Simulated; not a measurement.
# Clamped-ion strain scan in SiO2

The calculation used an electronic-structure code, DFT PBE, scalar-relativistic, plane waves, PAW. Settings: plane waves to 420 eV, k-mesh 6×6×6 (Γ-centred), Gaussian smearing 0.05 eV. No spin polarisation. Energies are free energies at this smearing, counted from the undisturbed cell; pressure is positive in compression.

The undisturbed cell (relaxed at this level; this form isn't the usual structure):

```
Si O
1.0
    -2.51337    2.51337    3.68939
     2.51337   -2.51337    3.68939
     2.51337    2.51337   -3.68939
Si O
2 4
Direct
  0.00000 0.00000 0.00000
  0.75000 0.25000 0.50000
  0.96701 0.62500 0.84201
  0.37500 0.21701 0.34201
  0.78299 0.12500 0.15799
  0.87500 0.03299 0.65799
```

The cell is strained by ε times the Voigt pattern (1, 0, 0, 0, 0, 0) (xx, yy, zz, yz, xz, xy; engineering shear) with fractional coordinates fixed.

| ε | ΔE (meV/atom) |
| --- | --- |
| -0.0200 | 5.6 |
| -0.0150 | 3.1 |
| -0.0100 | 1.4 |
| -0.0050 | 0.4 |
| 0.0000 | 0.0 |
| 0.0050 | 0.3 |
| 0.0100 | 1.3 |
| 0.0150 | 2.9 |
| 0.0175 | 4.0 |
| 0.0200 | 5.2 |

**Question.** Predict the stress summed along the pattern (GPa, tension positive) at each point.

**Answer.**
```
      ε  stress summed along the pattern (GPa, tension positive)
-0.0200                                                    -5.81
-0.0150                                                    -4.32
-0.0100                                                    -2.85
-0.0050                                                    -1.42
 0.0000                                                    -0.03
 0.0050                                                     1.34
 0.0100                                                     2.68
 0.0150                                                     3.99
 0.0175                                                     4.63
 0.0200                                                     5.26
```

Timing: 10 of the runs behind this (PBE single point; inputs of 6 atoms) took 4.7 to 10 s of wall time each (median 7.1 s), on one thread of Arm Neoverse V2. Launch command: `dft run input.yaml --threads 1 --pin off --max-ram 2560MiB --backend cpu --events-out ev --progress --plain --runs-dir out`. The hosts were shared, and the program was a development build.
